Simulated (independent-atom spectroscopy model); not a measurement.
Calculated for a thin film: kinematic factor at the mean atomic weight, Rutherford cross section in the laboratory frame with L'Ecuyer screening, area = atoms × cross section. Energy loss, isotope splitting and nuclear resonances are left out, resolution is ideal, and atoms about as light as the ion give no peak. Conditions: 3 MeV ⁷Li ions, scattering angle 170°.

Task: Which composition gives this spectrum?

```
energy (keV)  relative intensity
        1862                46.3
        2372               100.0
```

In this model the signal per atom, relative to the largest, is 0.308 for the peak at 1862, 1.00 for the peak at 2372.

A. Ni₃Sn
B. Ni₃Sn₄
C. Ni₇Sn₈
D. Ni₃Sn₂

Result: D. Assignments: 1862 Ni, 2372 Sn. Intensity over signal per atom gives Ni 46.3/0.308 ≈ 150, Sn 100.0/1.00 ≈ 100, in the ratio 3 : 2.
